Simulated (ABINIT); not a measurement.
The system is Li2S.

```xyz
3
Lattice="0.0000 2.8445 2.8445 2.8445 0.0000 2.8445 2.8445 2.8445 0.0000" Properties=species:S:1:pos:R:3 pbc="T T T"
S     0.0000    0.0000    0.0000
Li    4.2668    4.2668    4.2668
Li    1.4223    1.4223    1.4223
```

Base run:

- Program: ABINIT 10.8.3 (patched build)
- Functional: PBEsol
- Potentials or basis: JTH PAW PBE v2.0
- Cutoff: 544 eV
- k mesh: 6 × 6 × 6
- Occupations: fermi-dirac, width 0.05 eV
- Spin: no spin polarisation

Its results: band gap on the k mesh 3.21 eV, indirect (least direct gap 4.11 eV); pressure -1.1 GPa.

Problem. After a change of settings the same cell gave: band gap on the k mesh 3.50 eV, indirect (least direct gap 4.11 eV); pressure -1.1 GPa. Which change was it?
A. k mesh from 6 × 6 × 6 to 3 × 3 × 3
B. functional from PBEsol to HCTH407; k mesh from 6 × 6 × 6 to 8 × 8 × 8
C. k mesh from 6 × 6 × 6 to 5 × 5 × 5
D. functional from PBEsol to BP86; k mesh from 6 × 6 × 6 to 8 × 8 × 8

Solution. C.

Caveats: the PAW data sets were made with another functional, which shifts forces and pressure a little; an odd mesh through Γ misses points on the zone boundary, where band edges often lie (some runs).

Cost: 8 timed runs behind this (inputs of 3 atoms) needed 4.5 to 39 s of wall time each (median 18 s), on one thread of Arm Neoverse V2 or Intel Xeon 6975P-C (Granite Rapids). Among them: PBE single point, 4.5 s; BP86 band structure, 39 s. Launch command: `abinit run.abi > log 2>&1`. Each time covers all that its run computed. The hosts were shared with other jobs, which can slow a run.
